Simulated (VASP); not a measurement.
Crystal: CuAu3.

```
Cu Au
1.0
     4.01290    0.00000    0.00000
     0.00000    4.01290    0.00000
     0.00000    0.00000    4.01290
Cu Au
1 3
Direct
  0.00000 0.00000 0.00000
  0.50000 0.50000 0.00000
  0.50000 0.00000 0.50000
  0.00000 0.50000 0.50000
```

The cell comes from a database or a generator and needn't be the stable form of this composition.

```yaml
Program: VASP 6.6.1
Task: relaxation of cell and atoms
Functional: PBE
Dispersion: D3(BJ)
Potentials_or_basis: VASP PAW PBE potentials, release 64 (Cu, Au)
Cutoff: 600 eV
k_mesh: 12 × 12 × 12
Occupations: gaussian, width 0.1 eV
Spin: no spin polarisation
```

At the start: pressure -2.7 GPa; volume 16.16 Å³/atom.

Problem. How do energy, volume and symmetry change on relaxing?

Solution. Over 5 steps the energy falls by 2.6 meV/atom and the volume is 15.87 Å³/atom (-1.8 %); space group Pm-3m (No. 221, to 0.05 Å).

Step by step:
```csv
step,energy change (eV),largest force (eV/Å),pressure (GPa),volume (Å³)
1,0.0000,0.0000,-2.74,64.62
2,0.0058,0.0000,2.66,62.07
3,-0.0103,0.0000,-0.36,63.61
4,-0.0105,0.0000,0.17,63.42
5,-0.0105,0.0000,-0.06,63.48
```

Final structure:
```xyz
4
Lattice="3.9890 0.0000 0.0000 0.0000 3.9890 0.0000 0.0000 0.0000 3.9890" Properties=species:S:1:pos:R:3 pbc="T T T"
Cu    0.0000    0.0000    0.0000
Au    1.9945    1.9945    0.0000
Au    1.9945    0.0000    1.9945
Au    0.0000    1.9945    1.9945
```

Caveat: pairwise dispersion overbinds metals, which lowers pressure and volume.

Cost: the PBE+D3(BJ) cell relaxation behind this (4 atoms in its input) needed 8.4 min of wall time on one MPI rank of Intel Xeon Platinum 8559C (Emerald Rapids). Command: `mpirun -np 1 vasp_std > vasp.out`. The host was shared with other jobs.
